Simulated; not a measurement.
Ag under strain

These are results of an electronic-structure code, DFT r2SCAN, scalar-relativistic, plane waves, PAW, not measurements. Run with 500 eV cutoff, 16×16×16 k-mesh, Gaussian smearing of 0.10 eV, no spin polarisation.

Starting point, cell and atoms relaxed:

```yaml
crystal:
  lattice:
    - [3.26854, 0.00000, 0.00000]
    - [0.00000, 3.26854, 0.00000]
    - [0.00000, 0.00000, 3.26854]
  atoms:
    - { symbol: Ag, position: [0.00000, 0.00000, 0.00000] }
    - { symbol: Ag, position: [0.50000, 0.50000, 0.50000] }
```

Deformation: biaxial strain in the a-b plane, with the length and tilt of c and the atoms relaxed, all within the symmetry that the strain leaves. Energies are extrapolated to zero smearing. On this cell's mesh the reference holds a stress of up to 0.21 GPa.

```tsv
strain (%)	ΔE (meV/atom)	a (Å)	b (Å)	c (Å)
-3.0	-3.0	3.170	3.170	3.491
-1.5	-0.1	3.220	3.220	3.372
+0.0	0.0	3.269	3.269	3.269
+1.5	0.2	3.318	3.318	3.168
+3.0	0.3	3.367	3.367	3.067
```

Q: Does one stiffness describe the whole range?

A: No: the innermost pair of points gives (1/V) d²E/dε² = 2 GPa and a cubic fit over all points -32 GPa, so terms beyond the third order count over this range. The innermost energies differ by about a meV/atom, within the error of mesh and smearing, so the first value is uncertain.

This bcc form isn't the element's structure at ambient conditions.

Wall times with 2 atoms in the input, where recorded: r2SCAN single point, 7 s on one thread of Intel Xeon Platinum 8488C (Sapphire Rapids); r2SCAN cell relaxation (4 runs), 6.8 to 7.7 min each on one thread of AMD EPYC (Zen 3). This isn't a like-for-like benchmark. The hosts were shared, and the program was a development build.
